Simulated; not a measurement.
A plane-wave DFT run (scalar-relativistic PAW potentials unless the input names others): input and command.

```yaml
crystal:
  lattice:
    - [4.777, 0.0, 0.0]
    - [0.0, -4.777, 0.0]
    - [0.0, 0.0, -4.777]
  atoms:
    - { symbol: B, position: [0.0293070965, 0.5, 0.5] }
    - { symbol: B, position: [0.5, 0.0, 0.5] }
    - { symbol: B, position: [0.5, 0.5, 0.0] }
    - { symbol: B, position: [0.0, 0.0, 0.0] }
    - { symbol: As, position: [0.75, 0.75, 0.75] }
    - { symbol: As, position: [0.25, 0.25, 0.75] }
    - { symbol: As, position: [0.25, 0.75, 0.25] }
    - { symbol: As, position: [0.75, 0.25, 0.25] }
basis:
  ecutwfc: 420
kpoints:
  mp_grid: { grid: [6, 6, 6] }
hamiltonian:
  xc: pbe
scf:
  occupations: { method: fixed }
  max_iter: 100
output:
  forces: true
  eigenvalues: true
  stress: true
```

```bash
dft run input.yaml --threads 2 --pin off --max-ram 5120MiB --backend cpu --events-out ev --progress --plain --runs-dir out
```

Abridged log:
```
Basis set: ecut = 420 eV, 2103 PW (Γ), exchange–correlation on 64×64×64 points (8 copies of the dense FFT grid, shifted against one another)
Bands: 44, of which v1, the nominal top of the filled ones, is band 36 counted from 1 (35 counted from 0)
Symmetry: 4 space group operations
k-points: 52 of 216 (time reversal used)
SCF iter   1: F=—  HF=-20048.239066 eV  |F-HF|=—  |Δ(HF+E_count)|=         —  Δρ=8.46e-4  dr2=4.03e-4  ethr=1.77e-3  ⟨swp⟩=4.6  Hψ=7660  notcnv=0  defer=255
SCF iter   2: F=—  HF=-20048.238817 eV  |F-HF|=—  |Δ(HF+E_count)|=   2.49e-4  Δρ=4.83e-4  dr2=1.29e-4  ethr=5.60e-7  ⟨swp⟩=2.6  Hψ=4658  notcnv=0  defer=308
SCF iter   3: F=—  HF=-20048.239079 eV  |F-HF|=—  |Δ(HF+E_count)|=   2.62e-4  Δρ=1.42e-4  dr2=2.36e-5  ethr=1.79e-7  ⟨swp⟩=2.0  Hψ=4015  notcnv=0  defer=227
automatic band count: iteration 3 solves 43 bands in place of 44: the levels show a gap, and the empty bands left out lie too high to hold charge; the band table lists the bands solved (type scf.n_extra_bands for more)
SCF iter   4: F=—  HF=-20048.239115 eV  |F-HF|=—  |Δ(HF+E_count)|=   3.62e-5  Δρ=5.75e-5  dr2=3.68e-6  ethr=3.28e-8  ⟨swp⟩=2.0  Hψ=3996  notcnv=0  defer=146
SCF iter   5: F=—  HF=-20048.239119 eV  |F-HF|=—  |Δ(HF+E_count)|=   3.63e-6  Δρ=1.76e-5  dr2=3.83e-7  ethr=5.11e-9  ⟨swp⟩=2.0  Hψ=3996  notcnv=0  defer=149
SCF iter   6: F=-20048.239119 eV  HF=-20048.239119 eV  |F-HF|=6.88e-9  |Δ(HF+E_count)|=   6.70e-8  Δρ=4.56e-6  dr2=2.62e-8  ethr=1.39e-10  ⟨swp⟩=9.8  Hψ=10229  notcnv=0
SCF 1 converged in 6 iterations: F = -20048.239119 eV  dr2 = 2.62e-8
SCF converged after 6 iterations
Free energy (F): -20048.239119 eV
Harris-Foulkes:  -20048.239119 eV  (|F-HF|=6.88e-9)
Internal energy: -20048.239119 eV  (E = F + TS)
E sigma→0 (E₀):  -20048.239119 eV
Fermi energy:    11.370173 eV
--- Forces (eV/Å), atoms counted from 1 ---
  atom   1  B     -2.31158507     0.00000000     0.00000000
  atom   2  B      0.15673447     0.00000000     0.00000000
  atom   3  B      0.15673447     0.00000000     0.00000000
  atom   4  B     -0.29323358     0.00000000     0.00000000
  atom   5  As     0.52299895     0.27395482     0.27395482
  atom   6  As     0.62268682     0.42079875    -0.42079875
  atom   7  As     0.62268682    -0.42079875     0.42079875
  atom   8  As     0.52299895    -0.27395482    -0.27395482
--- Stress (GPa, compression-positive) ---
        2.802639       0.000000       0.000000
        0.000000       3.353853      -1.541828
        0.000000      -1.541828       3.353853
  P = ⅓ Tr σ = 3.1701 GPa (31.701 kbar)
```

One setting here is unusual or wrong in general: fixed occupations typed without regard to the gap (scf.occupations: {"method": "gaussian", "width": 0.05} → {"method": "fixed"}). For this cell it did little harm to the result: the run converged in 6 SCF iterations (reference: 6) with an energy at zero smearing within 0.01 meV/atom of the reference's, pressure 3.17 GPa, largest force 2.312 eV/Å, gap on the mesh 0.91 eV. A reference run from the same start on usual settings converged with pressure 3.17 GPa, largest force 2.312 eV/Å, gap on the mesh 0.91 eV.

The run took 31 s on 2 threads of AMD EPYC (Zen 3), with other jobs on the host, peak memory 0.46 GiB.